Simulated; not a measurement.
Crystal: SnPt.

```
Pt Sn
1.0
     4.10140    0.00000    0.00000
    -2.05070    3.55192    0.00000
     0.00000    0.00000    5.44050
Pt Sn
2 2
Direct
  0.00000 0.00000 0.50000
  0.00000 0.00000 0.00000
  0.66667 0.33333 0.75000
  0.33333 0.66667 0.25000
```

Base run:

- Program: an electronic-structure code
- Functional: LDA
- Potentials or basis: all-electron LAPW, scalar-relativistic
- Cutoff: 262 eV (chosen from the basis error)
- Basis error allowed: 0.002 eV/atom
- k mesh: 8 × 8 × 5
- Occupations: fermi-dirac, width 0.05 eV
- Spin: no spin polarisation

Its results: pressure -1.7 GPa.

Q: After a change of settings the same cell gave: pressure 3.7 GPa. Which change was it?
A. functional from LDA to PBEsol; k mesh from 8 × 8 × 5 to 6 × 6 × 4
B. functional from LDA to PBEsol
C. functional from LDA to r2SCAN

A: C.

Timing: 4 timed runs behind this (inputs of 4 atoms) needed 31 to 35 s of wall time each, on 2 threads of Arm Neoverse V2. The hosts were shared with other jobs. The program was a development build.
